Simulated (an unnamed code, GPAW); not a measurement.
# ZnCl₂ with GLLB-SC from a Python script

These are simulated results from GPAW 26.7.0, not measurements. The cell began as a measured structure and was relaxed with r2SCAN+rVV10 in plane waves (unnamed code). All runs are without spin polarisation.

The symmetry is P4_2/nmc (No. 137, tetragonal); conventional cell a = 3.657 Å, c = 10.575 Å, 23.58 Å³ an atom. Around Zn lie 4 Cl at 2.27 Å; around Cl lie 2 Zn at 2.27 Å.

GLLB-SC is a model potential. Its fundamental gap is the Kohn-Sham gap plus a derivative discontinuity, which the script evaluates at the band edges among the listed k points. Its total energy isn't variational and serves nothing here.

run.py reads:

```python
import json
from ase import Atoms
from gpaw import GPAW, PW, FermiDirac

atoms = Atoms(['Zn', 'Zn', 'Cl', 'Cl', 'Cl', 'Cl'],
              cell=[[3.65743953, 0.0, 0.0], [0.0, 3.65743953, 0.0], [0.0, 0.0, 10.5752968]],
              scaled_positions=[[0.0, 0.0, 0.0], [0.5, 0.5, 0.5], [0.0, 0.5, 0.127685116], [0.0, 0.5, 0.627685116], [0.5, 0.0, 0.372314884], [0.5, 0.0, 0.872314884]],
              pbc=True)
calc = GPAW(mode=PW(400), xc='GLLBSC', kpts={'size': (4, 4, 2), 'gamma': True},
            occupations=FermiDirac(0.02), maxiter=100, legacy_gpaw=True, txt='gpaw.txt')
atoms.calc = calc
res = {'energy': atoms.get_potential_energy(force_consistent=True)}
res['electrons'] = calc.get_number_of_electrons()
res['k'] = calc.get_ibz_k_points().tolist()
res['levels'] = [calc.get_eigenvalues(kpt=i).tolist() for i in range(len(res['k']))]
points = [[0.0, 0.0, 0.0], [0.0, 0.5, 0.0], [0.5, 0.5, 0.0], [0.0, 0.0, 0.5], [0.0, 0.5, 0.5], [0.5, 0.5, 0.5]]
bands = calc.fixed_density(kpts=points, symmetry='off', nbands=round(res['electrons']) // 2 + 6, convergence={'bands': -2}, txt='bands.txt')
res['points'] = [bands.get_eigenvalues(kpt=i).tolist() for i in range(len(points))]
homo, lumo = bands.get_homo_lumo()
potential = calc.hamiltonian.xc.response.calculate_discontinuity_potential(homo, lumo)
res['discontinuity'] = bands.hamiltonian.xc.response.calculate_discontinuity(potential)
json.dump(res, open('results.json', 'w'))
print('free energy (eV):', round(res['energy'], 5))
```

Command: `python run.py`.

The log gpaw.txt, trimmed of paths, versions and times, then the last line on the terminal. An iter line gives the energy in eV and the logarithms of the changes of orbitals (plane waves alone) and density (c: converged):

```
___ ___ ___ _ _ _
 |   |   |_  | | | |

 | | | | | . | | | |

 |__ |  _|___|_____|  26.7.0
 |___|_|

Input parameters:
  kpts: {gamma: True,
         size: (4, 4, 2)}
  maxiter: 100
  mode: {ecut: 400.0,
         name: pw}
  occupations: {fixmagmom: False,
                name: fermi-dirac,
                width: 0.02}
  xc: GLLBSC

System changes: positions, numbers, cell, pbc, initial_charges, initial_magmoms

Initialize ...

species:
  Zn:
    name:    Zinc
    Z:       30.0
    valence: 12
    core:    18
    charge:  0.0  # [|e|]
    compensation charges:
      type: gauss
      rc: 0.37  # [Å]
      lmax: 2
    cutoffs:
      filter: 2.14  # [Å]
      core: 2.23  # [Å]
    projectors
    | kind |    occ | energy [eV] | rcut [Å] |

    |------|--------|-------------|----------|

    |   4s |  2.000 |      -8.797 |    1.286 |

    |   4p |  0.000 |      -3.452 |    1.270 |

    |   3d | 10.000 |     -13.837 |    1.180 |

    |    s |        |      18.415 |    1.286 |

    |    p |        |      23.759 |    1.270 |

    |    d |        |      13.374 |    1.180 |

    Using partial waves for Zn as LCAO basis

  Cl:
    name:    Chlorine
    Z:       17.0
    valence: 7
    core:    10
    charge:  0.0  # [|e|]
    compensation charges:
      type: gauss
      rc: 0.25  # [Å]
      lmax: 2
    cutoffs:
      filter: 1.40  # [Å]
      core: 1.49  # [Å]
    projectors
    | kind |    occ | energy [eV] | rcut [Å] |

    |------|--------|-------------|----------|

    |   3s |  2.000 |     -24.525 |    0.794 |

    |   3p |  5.000 |     -12.463 |    0.794 |

    |    s |        |       2.686 |    0.794 |

    |    p |        |      14.748 |    0.794 |

    |    d |        |       0.000 |    0.794 |

    Using partial waves for Cl as LCAO basis

Reference energy: -147786.859508  # eV

Spin-paired calculation

Convergence criteria:
 Maximum [total energy] change in last 3 cyles: 0.0005 eV / valence electron
 Maximum integral of absolute [dens]ity change: 0.0001 electrons / valence electron
 Maximum integral of absolute [eigenst]ate change: 4e-08 eV^2 / valence electron
 Maximum number of scf [iter]ations: 100
 (Square brackets indicate name in SCF output, whereas a 'c' in
 the SCF output indicates the quantity has converged.)

Symmetries present (total): 8

  ( 1  0  0)  ( 1  0  0)  ( 0  1  0)  ( 0  1  0)  ( 0 -1  0)  ( 0 -1  0)
  ( 0  1  0)  ( 0 -1  0)  ( 1  0  0)  (-1  0  0)  ( 1  0  0)  (-1  0  0)
  ( 0  0  1)  ( 0  0  1)  ( 0  0 -1)  ( 0  0 -1)  ( 0  0 -1)  ( 0  0 -1)

  (-1  0  0)  (-1  0  0)
  ( 0  1  0)  ( 0 -1  0)
  ( 0  0  1)  ( 0  0  1)

32 k-points: 4 x 4 x 2 Monkhorst-Pack grid + [1/8,1/8,1/4]
12 k-points in the irreducible part of the Brillouin zone
       k-points in crystal coordinates                weights
   0:     0.00000000    0.00000000    0.00000000          1/32
   1:     0.00000000    0.00000000    0.50000000          1/32
   2:     0.25000000    0.00000000    0.00000000          4/32
   3:     0.25000000    0.00000000    0.50000000          4/32
   4:     0.25000000    0.25000000    0.00000000          4/32
   5:     0.25000000    0.25000000    0.50000000          4/32
   6:     0.50000000    0.00000000    0.00000000          2/32
   7:     0.50000000    0.00000000    0.50000000          2/32
   8:     0.50000000    0.25000000    0.00000000          4/32
   9:     0.50000000    0.25000000    0.50000000          4/32
          ...
  11:     0.50000000    0.50000000    0.50000000          1/32

Wave functions: Plane wave expansion
  Cutoff energy: 400.000 eV
  Number of coefficients (min, max): 2538, 2600
  Pulay-stress correction: 0.000000 eV/Ang^3 (de/decut=0.000000)
  Using FFTW library
  ScaLapack parameters: grid=1x1, blocksize=None
  Wavefunction extrapolation:
    Improved wavefunction reuse through dual PAW basis

Occupation numbers: Fermi-Dirac:
  width: 0.0200  # eV

Eigensolver
   Davidson(niter=2)

Densities:
  Coarse grid: 18*18*49 grid
  Fine grid: 36*36*98 grid
  Total Charge: 0.000000

Density mixing:
  Method: separate
  Backend: msr1
  Linear mixing parameter: 0.05
  old densities: 10
  Width of damping distribution: 1.1
  Damping of long wavelength oscillations: 20

Hamiltonian:
  XC and Coulomb potentials evaluated on a 36*36*98 grid
  Using the GLLBSC Exchange-Correlation functional
  External potential:
    NoExternalPotential

XC parameters: GLLBSC functional being used consists of
  -----------------------------------------------------------------------
  | Weight | Module     | Description                                   |

  -----------------------------------------------------------------------
  |  1.000 | SCREENING  | GGA_X_PBE_SOL with 2 nearest neighbor stencil |

  |  1.000 | RESPONSE   | eps=0.0500 eV                                 |

  |  1.000 | XC         | GGA_C_PBE_SOL with 2 nearest neighbor stencil |

  -----------------------------------------------------------------------

Total number of cores used: 1

Number of atoms: 6
Number of atomic orbitals: 34
Number of bands in calculation: 34
Number of valence electrons: 52
Bands to converge: occupied

... initialized

Initializing position-dependent things.

Density initialized from atomic densities
Creating initial wave functions:
  34 bands from LCAO basis set

   .--------.
  /|        |

 * |        |

 | |        |

 | | Cl     |

 | |        |

 |Cl        |

 | |   Zn   |

 | |        |

 | |        |

 | | Cl     |

 | |        |

 |Cl        |

 | .--------.
 |/        /
 Zn-------*
Positions:
   0 Zn     0.000000    0.000000    0.000000    ( 0.0000,  0.0000,  0.0000)
   1 Zn     1.828720    1.828720    5.287648    ( 0.0000,  0.0000,  0.0000)
   2 Cl     0.000000    1.828720    1.350308    ( 0.0000,  0.0000,  0.0000)
   3 Cl     0.000000    1.828720    6.637956    ( 0.0000,  0.0000,  0.0000)
   4 Cl     1.828720    0.000000    3.937340    ( 0.0000,  0.0000,  0.0000)
   5 Cl     1.828720    0.000000    9.224989    ( 0.0000,  0.0000,  0.0000)

Unit cell:
           periodic     x           y           z      points  spacing
  1. axis:    yes    3.657440    0.000000    0.000000    18     0.2032
  2. axis:    yes    0.000000    3.657440    0.000000    18     0.2032
  3. axis:    yes    0.000000    0.000000   10.575297    49     0.2158

  Lengths:   3.657440   3.657440  10.575297
  Angles:   90.000000  90.000000  90.000000

Effective grid spacing dv^(1/3) = 0.2073

iter:   1   -19.642091
iter:   2   -19.633259   -0.97  -1.22
iter:   3   -21.883505   -0.33  -1.18
iter:   4   -17.127041   -0.46  -1.04
iter:   5   -17.184215   -1.91  -1.19
iter:   6   -17.141914   -2.04  -1.38
iter:   7   -16.487668   -1.72  -1.30
iter:   8   -16.857425   -1.95  -1.57
iter:   9   -16.835607   -2.87  -2.44
iter:  10   -16.897207   -3.78  -2.36
iter:  11   -16.996990   -3.79  -2.47
iter:  12   -17.002487   -4.67  -3.29
iter:  13   -16.998503c  -5.17  -3.41
iter:  14   -16.998460c  -6.05  -4.13c
iter:  15   -16.997982c  -6.44  -4.51c
iter:  16   -16.998574c  -7.55c -4.43c

Converged after 16 iterations.

Energy contributions relative to reference atoms: (reference = -147786.859508)

Kinetic:       +111.699962
Potential:     -101.330502
External:        +0.000000
XC:             -27.781696
Entropy (-ST):   -0.000000
Local:           +0.413663
SIC:             +0.000000
--------------------------
Free energy:    -16.998574
Extrapolated:   -16.998574

GLLBSC response reference energy: -1.78401 eV (from HOMO)

Showing only first 2 kpts
 Kpt  Band  Eigenvalues  Occupancy
  0    24     -1.78433    2.00000
  0    25     -1.78433    2.00000
  0    26      2.77902    0.00000
  0    27      3.90659    0.00000

  1    24     -1.87976    2.00000
  1    25     -1.87976    2.00000
  1    26      3.34062    0.00000
  1    27      3.34081    0.00000

Fermi level: 2.37175

Gap: 4.563 eV
Transition (v -> c):
  (s=0, k=0, n=25, [0.00, 0.00, 0.00]) -> (s=0, k=0, n=26, [0.00, 0.00, 0.00])
No difference between direct/indirect transitions

free energy (eV): -16.99857
```

The gap in the log is over the mesh alone; results.json adds the listed points. GLLB-SC gives a gap of 6.46 eV (4.563 eV Kohn-Sham over the listed points plus 1.899 eV discontinuity). On the same cell, plane-wave PBE (unnamed code, 8×8×4 k points and the special points) gives a gap of 3.87 eV and r2SCAN a gap of 4.48 eV; on shared hosts these took about 15 and 39 core-seconds on the 6-atom cell. Semilocal gaps usually lie below measured ones.
